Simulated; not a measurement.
Runs of the program on BeSe. The structure is cubic, space group F-43m (No. 216). The conventional cell has a = 5.070 Å, b = 5.070 Å, c = 5.070 Å, α = 90.00°, β = 90.00°, γ = 90.00°. Around Se (site symmetry -43m) lie 4 Be at 2.20 Å. Around Be (site symmetry -43m) lie 4 Se at 2.20 Å.

```tsv
task	level	spin	cell	k mesh	points for each segment of the path	gap on the mesh (eV)	pressure (GPa)	relaxed volume (Å³/atom)
band structure	LDA	off	as given	9 × 9 × 9	14	2.47	0.6	-
band structure	LDA	SOC, no magnetisation	as given	7 × 7 × 7	14	(a)	0.6	-
band structure	PBEsol	off	as given	9 × 9 × 9	14	2.47	2.9	-
relaxation of cell and atoms	LDA	off	relaxed	9 × 9 × 9	-	(b)	0.0	16.40
relaxation of cell and atoms	PBEsol	off	relaxed	9 × 9 × 9	-	2.55	0.0	16.86
```

Alike in all rows: potentials or basis built-in PAW; cutoff (eV) 420; smearing fermi-dirac 0.05 eV.

Task: Estimate the missing entries.

Result: (a) 2.38; (b) 2.49.

Caveats: the PAW data sets come from PBE, with cores solved anew for the run's functional, which leaves a small shift of forces and pressure; the k mesh misses the band edges, so the gap on the mesh is wider than the one along the path (some runs); odd divisions of the mesh miss points on the zone boundary, where band edges often lie, so the gap on the mesh can be too wide (some runs); the plane-wave basis is chosen anew once the cell has moved, so the energies of steps on either side of that aren't comparable (some runs).

A k mesh can miss the band edges, and rows without SOC leave out spin-orbit coupling on Se.

Runs at the PBE level aren't shown here.

Wall times with 2 atoms in the input: PBEsol band structure, 2 s; LDA band structure, 2.6 s; LDA cell relaxation, 3 s; PBEsol cell relaxation, 3.3 s; LDA band structure with spin-orbit coupling, 6.5 s. They ran on 2 threads of Arm Neoverse V2. The times give a sense of scale, and aren't a controlled comparison. The hosts were shared, so the times are rough. The program was a development build.
